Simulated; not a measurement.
## Cu3Sb: equation of state with PBE

Crystal: Cu3Sb.

```
CELL_PARAMETERS angstrom
0.00000 3.11295 3.11295
3.11295 0.00000 3.11295
3.11295 3.11295 0.00000
ATOMIC_POSITIONS crystal
Sb 0.00000 0.00000 0.00000
Cu 0.75000 0.75000 0.75000
Cu 0.25000 0.25000 0.25000
Cu 0.50000 0.50000 0.50000
```

The cell comes from a database or a generator and needn't be the stable form of this composition.

```yaml
Program: an electronic-structure code
Task: equation of state
Functional: PBE
Potentials_or_basis: built-in PAW
Cutoff: 420 eV
Density_cutoff: 1680 eV
k_mesh: 7 × 7 × 7
Occupations: fermi-dirac, width 0.05 eV
Spin: no spin polarisation
```

- Equilibrium volume: 15.29 Å³/atom
- Bulk modulus: 100 GPa
- Pressure derivative of the bulk modulus: 4.8

Energy against volume, from the lowest point:
```
volume (Å³/atom)  energy (meV/atom)
          14.178              28.75
          14.480              14.53
          14.781               5.36
          15.083               0.67
          15.385               0.00
          15.686               2.88
          15.988               8.95
```

All runs of the series together: 12 s on 2 threads of Arm Neoverse V2 (shared host).

The run has no spin-orbit coupling, so splittings on Sb are missing.
